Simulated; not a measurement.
Runs of the program on LaNiC2. The structure is orthorhombic, space group Amm2 (No. 38). The conventional cell has a = 3.997 Å, b = 4.539 Å, c = 6.119 Å, α = 90.00°, β = 90.00°, γ = 90.00°. Around La (site symmetry mm2) lie 8 C at 2.80 to 2.83 Å and 6 Ni at 3.10 to 3.11 Å. Ni (site symmetry mm2) is surrounded by 4 C at 1.97 to 2.02 Å. C (site symmetry m) has 1 C at 1.36 Å as nearest neighbours. The cell is a database's computed one.

| task | level | potentials or basis | spin | U | cell | k mesh | cutoff (eV) | points for each segment of the path | hubbard projectors | double counting | method | mesh quality | gap on the mesh (eV) | pressure (GPa) | moment (μB) | relaxed volume (Å³/atom) | largest force (eV/Å) |
| --- | --- | --- | --- | --- | --- | --- | --- | --- | --- | --- | --- | --- | --- | --- | --- | --- | --- |
| band structure | PBE+U | built-in PAW | collinear, ferromagnetic start | La f U = 8 eV, Ni d U = 1 eV | as given | 7 × 7 × 7 | 420 | 14 | ortho-atomic (the default) | fll (the default) | - | not flagged | none | (b) | 0.00 | - | 0.07 |
| band structure | LDA | built-in PAW | non-collinear, ferromagnetic start, SOC | - | as given | 7 × 7 × 7 | 420 | 14 | - | - | - | not flagged | none | -7.5 | 0.00 | - | (d) |
| single point | PBE | built-in PAW | collinear, ferromagnetic start | - | as given | 3 × 3 × 3 | 420 | - | - | - | - | coarse | none | 0.9 | 0.00 | - | 0.22 |
| relaxation of cell and atoms | PBE | built-in PAW | collinear, ferromagnetic start | - | relaxed | 7 × 7 × 7 | 420 | - | - | - | - | not flagged | - | 0.0 | 0.00 | (c) | 0.01 |
| phonons | r2SCAN | built-in PAW | collinear, ferromagnetic start | - | as given | 6 × 6 × 6 | 500 | - | - | - | fd | not flagged | none | - | 0.00 | - | 0.11 |
| density of states | PBEsol | built-in PAW | collinear, ferromagnetic start | - | as given | 7 × 7 × 7 | 420 | - | - | - | - | not flagged | none | -3.7 | 0.00 | - | (a) |
| relaxation of cell and atoms | BLYP | built-in PAW | collinear, ferromagnetic start | - | relaxed | 7 × 7 × 7 | 420 | - | - | - | - | not flagged | none | 0.0 | 0.00 | 14.74 | - |

Alike in all rows: smearing fermi-dirac 0.05 eV.

Problem. Fill in the values left out.

Solution. (a) 0.24; (b) 4.1; (c) 14.01; (d) 0.06.

Caveats: some runs use coarse meshes; the starting moments weren't kept (some runs); the PAW data sets come from PBE, with cores solved anew for the run's functional, which leaves a small shift of forces and pressure (some runs); the magnetic or orbital state may not be the lowest (some runs); the plane-wave basis is chosen anew once the cell has moved, so the energies of steps on either side of that aren't comparable (some runs); spin-orbit coupling is left out, which moves the levels of the heavy elements (some runs); the U is typed as a test and isn't derived for this compound (some runs); the thresholds are loose for stress (some runs).

A k mesh can miss the band edges, and rows without SOC leave out spin-orbit coupling on La.

A gap of «none» marks a metal or a gap under the smearing width.

Timing: 7 timed runs behind this took 2.5 s to 3.8 min of wall time each (median 80 s), on 2 threads of Arm Neoverse V2. Among them: PBE single point (4 atoms), 2.5 s; PBE+U band structure (4 atoms), 36 s; PBE cell relaxation (4 atoms), 80 s; LDA band structure with spin-orbit coupling (4 atoms), 2 min; BLYP cell relaxation (4 atoms), 2.4 min; r2SCAN phonon run, 3.8 min. Launch command: `dft run input.yaml --threads 2 --pin off --max-ram 5120MiB --backend cpu --events-out ev --progress --plain --runs-dir out`. Each time covers all that its run computed. The hosts were shared, and the program was a development build.
